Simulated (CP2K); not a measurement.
# MnPt3 (Pm-3m) in CP2K: a series of runs, part 2 of 2

CP2K 2026.2. Earlier steps stand in the parts before.

**3. Band structure, LDA, collinear spin, ferromagnetic start**

File mnpt3_bands.inp:

```
&GLOBAL
  PROJECT mnpt3_bands
  RUN_TYPE ENERGY_FORCE
  PRINT_LEVEL LOW
&END GLOBAL
&FORCE_EVAL
  METHOD QS
  STRESS_TENSOR ANALYTICAL
  &DFT
    BASIS_SET_FILE_NAME BASIS_MOLOPT_UCL
    POTENTIAL_FILE_NAME GTH_POTENTIALS
    UKS T
    MULTIPLICITY 6
    &MGRID
      CUTOFF 500
      REL_CUTOFF 60
      NGRIDS 5
    &END MGRID
    &QS
      METHOD GPW
      EPS_DEFAULT 1.0E-9
    &END QS
    &KPOINTS
      SCHEME MONKHORST-PACK 7 7 7
      GAMMA_CENTERED T
      SYMMETRY T
      SYMMETRY_BACKEND SPGLIB
    &END KPOINTS
    &SCF
      SCF_GUESS ATOMIC
      EPS_SCF 1.0E-6
      MAX_SCF 150
      ADDED_MOS 26 31
      CHOLESKY OFF
      EPS_EIGVAL 1.0E-7
      &DIAGONALIZATION ON
        ALGORITHM STANDARD
      &END DIAGONALIZATION
      &MIXING ON
        METHOD PULAY_MIXING
        ALPHA 0.4
        BETA 1.5
        NBUFFER 6
      &END MIXING
      &SMEAR ON
        METHOD FERMI_DIRAC
        ELECTRONIC_TEMPERATURE [K] 580.226
      &END SMEAR
    &END SCF
    &XC
      &XC_FUNCTIONAL
        &LDA_X
        &END LDA_X
        &LDA_C_PW
        &END LDA_C_PW
      &END XC_FUNCTIONAL
    &END XC
    &PRINT
      &KPOINTS ON
      &END KPOINTS
      &MULLIKEN ON
      &END MULLIKEN
      &MO ON
        ENERGIES T
        OCCUPATION_NUMBERS T
        &EACH
          QS_SCF 0
        &END EACH
        ADD_LAST NUMERIC
      &END MO
      &BAND_STRUCTURE
        FILE_NAME bands.bs
        ADDED_MOS 4
        &KPOINT_SET
          UNITS B_VECTOR
          NPOINTS 8
          SPECIAL_POINT GAMMA 0.00000000 0.00000000 0.00000000
          SPECIAL_POINT X 0.00000000 0.50000000 0.00000000
          SPECIAL_POINT M 0.50000000 0.50000000 0.00000000
          SPECIAL_POINT GAMMA 0.00000000 0.00000000 0.00000000
          SPECIAL_POINT R 0.50000000 0.50000000 0.50000000
          SPECIAL_POINT X 0.00000000 0.50000000 0.00000000
        &END KPOINT_SET
        &KPOINT_SET
          UNITS B_VECTOR
          NPOINTS 8
          SPECIAL_POINT M 0.50000000 0.50000000 0.00000000
          SPECIAL_POINT R 0.50000000 0.50000000 0.50000000
        &END KPOINT_SET
      &END BAND_STRUCTURE
    &END PRINT
  &END DFT
  &SUBSYS
    &CELL
      A 3.9000000000 0.0000000000 0.0000000000
      B 0.0000000000 3.9000000000 0.0000000000
      C 0.0000000000 0.0000000000 3.9000000000
      PERIODIC XYZ
    &END CELL
    &COORD
      SCALED
      Pt  0.5000000000 0.5000000000 0.0000000000
      Pt  0.5000000000 0.0000000000 0.5000000000
      Pt  0.0000000000 0.5000000000 0.5000000000
      Mn  0.0000000000 0.0000000000 0.0000000000
    &END COORD
    &KIND Pt
      BASIS_SET TZVP-MOLOPT-SR-GTH-q18
      POTENTIAL GTH-PADE-q18
    &END KIND
    &KIND Mn
      BASIS_SET TZVP-MOLOPT-SR-GTH-q15
      POTENTIAL GTH-PADE-q15
      MAGNETIZATION 4.0
    &END KIND
    &PRINT
      &ATOMIC_COORDINATES ON
      &END ATOMIC_COORDINATES
      &CELL ON
      &END CELL
    &END PRINT
  &END SUBSYS
  &PRINT
    &FORCES ON
    &END FORCES
    &STRESS_TENSOR ON
    &END STRESS_TENSOR
  &END PRINT
&END FORCE_EVAL
```

Potentials or basis: GTH_POTENTIALS Pt GTH-PADE-q18, Mn GTH-PADE-q15; TZVP-MOLOPT-SR-GTH basis.

Run with:

```sh
$ OMP_NUM_THREADS=1 mpirun -n 3 cp2k.psmp -i mnpt3_bands.inp -o mnpt3_bands.out
```

mnpt3_bands.out:

```text

 CP2K| version string:                                       CP2K version 2026.2
 CP2K| Input file name                                           mnpt3_bands.inp

 GLOBAL| Force Environment number                                              1
 GLOBAL| Basis set file name                                    BASIS_MOLOPT_UCL
 GLOBAL| Potential file name                                      GTH_POTENTIALS
 GLOBAL| MM Potential file name                                     MM_POTENTIAL
 GLOBAL| Coordinate file name                                      __STD_INPUT__
 GLOBAL| Method name                                                        CP2K
 GLOBAL| Project name                                                mnpt3_bands
 GLOBAL| Run type                                                   ENERGY_FORCE
 GLOBAL| FFT library                                                       FFTW3
 GLOBAL| Diagonalization library                                       ScaLAPACK
 GLOBAL| Cholesky decomposition library                                ScaLAPACK
 GLOBAL| DGEMM library                                                      BLAS
 GLOBAL| Direct generalized diagonalization requested                          F
 GLOBAL| Matrix multiplication library                                 ScaLAPACK
 GLOBAL| Global print level                                                  LOW
 GLOBAL| Total number of message passing processes                             3
 GLOBAL| Number of threads for this process                                    1
 GLOBAL| CPU model name            Intel(R) Xeon(R) Platinum 8375C CPU @ 2.90GHz

 CELL| Volume [angstrom^3]:                                            59.319000
 CELL| Vector a [angstrom]:       3.900     0.000     0.000   |a| =     3.900000
 CELL| Vector b [angstrom]:       0.000     3.900     0.000   |b| =     3.900000
 CELL| Vector c [angstrom]:       0.000     0.000     3.900   |c| =     3.900000
 CELL| Angle (b,c), alpha [degree]:                                    90.000000
 CELL| Angle (a,c), beta  [degree]:                                    90.000000
 CELL| Angle (a,b), gamma [degree]:                                    90.000000
 CELL| Numerically orthorhombic:                                             YES
 CELL| Periodicity                                                           XYZ

 CELL_REF| Volume [angstrom^3]:                                        59.319000
 CELL_REF| Vector a [angstrom     3.900     0.000     0.000   |a| =     3.900000
[... 165 lines left out ...]
 MO|      5              -1.383730             -37.653211               1.000000
 MO|      6              -1.373999             -37.388416               1.000000
[... 952 lines left out ...]
 MO|     62               1.652348              44.962682               0.000000
 MO|     63               1.715035              46.668462               0.000000
 MO| Sum:                                                              33.000000
 MO| E(Fermi):            0.540255 a.u.         14.701078 eV

 [... the levels of further k-points ...]

  Integrated spin density:                                          4.2208769824
  Integrated absolute spin density:                                 4.4000784757

 !-----------------------------------------------------------------------------!
                     Mulliken Population Analysis

 #  Atom  Element  Kind  Atomic population (alpha,beta) Net charge  Spin moment
       1     Pt       1         9.169472     9.093285    -0.262757     0.076187
       2     Pt       1         9.169472     9.093285    -0.262757     0.076187
       3     Pt       1         9.169472     9.093285    -0.262757     0.076187
       4     Mn       2         9.102023     5.109706     0.788270     3.992317
 # Total charge and spin       36.610438    32.389562    -0.000000     4.220877

 !-----------------------------------------------------------------------------!

 KPOINTS| Band Structure Calculation
 KPOINTS| Number of k-point sets                                               2
 KPOINTS| Number of added MOs/bands                                            4
 KPOINTS| Number of k-points in set    1                                      41
 KPOINTS| In units of b-vector [2pi/Bohr]
 KPOINTS| Special point     1       GAMMA     0.000000     0.000000     0.000000
 KPOINTS| Special point     2           X     0.000000     0.500000     0.000000
 KPOINTS| Special point     3           M     0.500000     0.500000     0.000000
 KPOINTS| Special point     4       GAMMA     0.000000     0.000000     0.000000
 KPOINTS| Special point     5           R     0.500000     0.500000     0.500000
 KPOINTS| Special point     6           X     0.000000     0.500000     0.000000
 KPOINTS| Number of k-points in set    2                                       9
 KPOINTS| In units of b-vector [2pi/Bohr]
 KPOINTS| Special point     1           M     0.500000     0.500000     0.000000
 KPOINTS| Special point     2           R     0.500000     0.500000     0.500000

 ENERGY| Total FORCE_EVAL ( QS ) energy [hartree]           -466.644328677110821

 FORCES| Atomic forces [hartree/bohr]
 FORCES|   Atom     x               y               z               |f|
 FORCES|      1 -2.67356556E-09 -2.68521468E-09  2.70918076E-09   4.65811024E-09
 FORCES|      2 -2.66676541E-09  2.75636344E-09 -2.63193477E-09   4.65147910E-09
 FORCES|      3  2.74218708E-09 -2.68948565E-09 -2.63400471E-09   4.65734944E-09
 FORCES|      4  2.38501680E-08  2.38703644E-08  2.38088029E-08   4.12975049E-08
 FORCES| Sum     2.12520241E-08  2.12520276E-08  2.12520442E-08
 FORCES| Total atomic force                                       3.68095991E-08

 STRESS| Analytical stress tensor [bar]
 STRESS|                        x                   y                   z
 STRESS|      x       -1.42803205116E+05   5.15443091045E-03   5.15213761083E-03
 STRESS|      y        5.15443091045E-03  -1.42803205117E+05   5.15260196861E-03
 STRESS|      z        5.15213761083E-03   5.15260196861E-03  -1.42803205117E+05
 STRESS| 1/3 Trace                                            -1.42803205117E+05
 STRESS| Determinant                                          -2.91215083109E+15

 STRESS| Eigenvectors and eigenvalues of the analytical stress tensor [bar]
 STRESS|                        1                   2                   3
 STRESS| Eigenvalues  -1.42803210271E+05  -1.42803210269E+05  -1.42803194811E+05
 STRESS|      x          -0.632607663204     -0.516160741749      0.577395560369
 STRESS|      y           0.763356288651     -0.289699608925      0.577374499928
 STRESS|      z          -0.130746782116      0.806010065239      0.577280740801
```

bands.bs:

```text
# Set 1: 6 special points, 41 k-points, 67 bands
#  Special point 1          0.00000000     0.00000000     0.00000000  GAMMA
#  Special point 2          0.00000000     0.50000000     0.00000000  X
#  Special point 3          0.50000000     0.50000000     0.00000000  M
#  Special point 4          0.00000000     0.00000000     0.00000000  GAMMA
#  Special point 5          0.50000000     0.50000000     0.50000000  R
#  Special point 6          0.00000000     0.50000000     0.00000000  X
#  Point 1      Spin 1:     0.00000000     0.00000000     0.00000000       0.02439024
#   Band    Energy [eV]     Occupation
       1   -83.68759768     1.00000000
       2   -83.66044177     1.00000000
       3   -83.66044177     1.00000000
       4   -66.34841176     1.00000000
       5   -37.59504493     1.00000000
       6   -37.59504493     1.00000000
[... 1489 lines left out ...]
      47    30.24002113     0.00000000
      48    31.01353296     0.00000000
      49    31.1
```

Results:

- Free energy: -12698.0380 eV
- Pressure: -14.3 GPa
- Net moment: 4.22 μB per cell
- Absolute moment: 4.40 μB per cell
- Site moments: Pt +0.08; Mn +3.99 μB
- Mulliken charges: Pt -0.26; Mn +0.79 e

Caveat: Mulliken charges move with the basis; the basis of atomic orbitals isn't converged, which shifts pressures, moduli and gaps. The run has no spin-orbit coupling, so splittings on Pt are missing.
